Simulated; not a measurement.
A run of the program is set up as follows.

Contents of input.yaml:

```yaml
crystal:
  lattice:
    - [0.0, 2.96575, 2.96575]
    - [2.96575, 0.0, 2.96575]
    - [2.96575, 2.96575, 0.0]
  atoms:
    - { symbol: Pb, position: [0.0, 0.0, 0.0] }
    - { symbol: S, position: [0.5, 0.5, 0.5] }
kpoints:
  mp_grid: { grid: [8, 8, 8] }
scf:
  occupations: { method: fermi_dirac, width: 0.05 }
hamiltonian:
  xc: pbesol
  pseudopotentials: { kind: all_electron, lapw: { basis_error: 0.001 } }
output:
  forces: true
  stress: true
relax:
  f_tol: 0.01
  max_steps: 60
  cell: { p_target: 20 }
```

Potentials or basis: all-electron LAPW, scalar-relativistic.

Command:

```sh
$ dft run input.yaml --threads 1 --pin off --max-ram 3072MiB --backend cpu --events-out ev --progress --plain --runs-dir out
```

(1) Predict the relaxed cell.

(2) Estimate the band gap on the k mesh.

(3) What does it give for the relaxed volume?

Answers

(1) a = 3.885 Å, b = 3.885 Å, c = 3.885 Å, α = 60.00°, β = 60.00°, γ = 60.00°.

(2) 0.87 eV.

(3) 20.74 Å³/atom.

Caveat: the volume moved by over 15 %; spin-orbit coupling is left out, which as a rule narrows the gap of such compounds by several tenths of an eV.

The PBEsol cell relaxation behind this (2 atoms in its input) took 20 s of wall time on one thread of AMD EPYC 7R43 (Zen 3), with a peak memory of 0.34 GiB. The host was shared with other jobs. The program was a development build.
